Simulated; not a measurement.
**Compressing YTiGe: a fit and a missing row**

YTiGe, I4/mmm, a = 3.990 Å, c = 15.307 Å. The structure is a COD entry; whether it is the stable form wasn't checked. The program: PBEsol, PAW, 420 eV, Γ-centred 12×12×12 mesh on 6 atoms, Gaussian smearing 0.10 eV; no spin polarisation. Shape and atoms are relaxed at each volume; pressure is positive in compression.

| V (Å³/atom) | P (GPa) |
| --- | --- |
| 19.093 | ? |
| 19.702 | 2.92 |
| 20.311 | 0.00 |
| 20.921 | -2.50 |
| 21.530 | -4.62 |

Take V0 = 20.311 Å³/atom, fit the third-order Birch–Murnaghan form to the other rows, and predict the missing pressure.

With the Eulerian strain f = ½[(V0/V)^(2/3) − 1] and y = P/[3f(1 + 2f)^(5/2)], the form is the line y = B0 + 1.5 B0 (B0′ − 4) f. Rows (f, y): 0.01025, 90.3; -0.00977, 89.6; -0.01906, 89.0. Means f = -0.006193, y = 89.633; Σ(Δf)² = 0.0004487, ΣΔfΔy = 0.01923; the slope is their ratio. y = 89.90 + 42.86 f GPa, so B0 = 89.9 GPa and B0′ = 4 + 2 × (42.86)/(3 × 89.90) = 4.32. At V = 19.093, f = 0.02104, y = 90.80 and P = 6.35 GPa. The run gave 6.32 GPa, so the fit is 0.03 GPa too high, a small miss on the scale of the series. The form still works here, 33 % of the fitted range beyond its end.

Wall time of the runs with 6 atoms in the input, where recorded: PBEsol cell relaxation, 3.8 min; PBEsol fixed-volume relaxation (4 runs), 3.5 to 4.2 min each. They ran on one thread of Arm Neoverse V1 or Arm Neoverse V2. The times give a sense of scale, and aren't a controlled comparison. The hosts were shared, and the program was a development build.
